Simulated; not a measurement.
# ZrRu: the change of pressure with volume per atom

All results are calculated. Periodic Kohn-Sham DFT of a crystal at fixed atoms; pressure and stress are positive in compression; the energy is the free energy less that of spherical unpolarised free atoms; site moments are those in the method's own spheres, positive along +z.

Cell of the first row (space group Pm-3m, No. 221):
```
CELL_PARAMETERS angstrom
3.19490 0.00000 0.00000
0.00000 3.19490 0.00000
0.00000 0.00000 3.19490
ATOMIC_POSITIONS crystal
Zr 0.50000 0.50000 0.50000
Ru 0.00000 0.00000 0.00000
```

Settings of every row: method frozen-core PAW; functional PBE; relativity scalar; k mesh 13x13x13; filling fermi-dirac; smearing width 0.08 eV; wave cutoff 420 eV; paw set soft_2.

Atom start moment: 0 on all atoms.

| row | volume per atom (Å³) | pressure (GPa) |
| --- | --- | --- |
| 1 | 16.306 | ? |
| 2 | 16.735 | 8.815 |
| 3 | 17.164 | 3.542 |
| 4 | 17.593 | -1.101 |
| 5 | 18.022 | -5.185 |

Question: what pressure should row 1 give?

Worked fit of pressure. Take u = (V_r/V)^(2/3) − 1 with V_r = 17.379 Å³ an atom, which is twice the finite (Eulerian) strain; such expansions in the strain, on which the Birch-Murnaghan equation of state is built, carry the rest volume and the bulk modulus. The shown rows have u = 0.02549, 0.00833, -0.00813, -0.02393. Least squares give pressure = 1.1421 + 282.11 × u + 741.06 × u² GPa; a straight line predicts inner rows, each left out in turn, worse (root mean square 0.29 against 0.0033 GPa). The rows lie off it by 0.000, -0.001, 0.001, -0.001. The pressure vanishes at u = -0.0041, or V = 17.49 Å³ an atom, and there the bulk modulus at fixed shape and fractions is B = −V dP/dV = (2/3)(1 + u) dP/du = 183 GPa. The withheld row has u = 0.0434, so the fit gives 1.1421 + 282.11 × (0.0434) + 741.06 × (0.0434)² = 14.782 GPa.

The calculation gave 14.801 GPa. The fit lies 0.019 GPa (0.095 % of the column's range) below it; its largest miss of a shown row is 0.001 GPa. This row lies beyond the range of the fit.

Run times: 5 timed runs behind this (inputs of 2 atoms) needed 4.4 to 30 s of wall time each (median 7.7 s), on one thread of Intel Xeon Platinum 8488C (Sapphire Rapids). Launch command: `dft run input.yaml --threads 1 --pin off --max-ram 2048MiB --backend cpu --events-out ev --progress --plain --runs-dir out`. The hosts were shared with other jobs. The program was a development build.
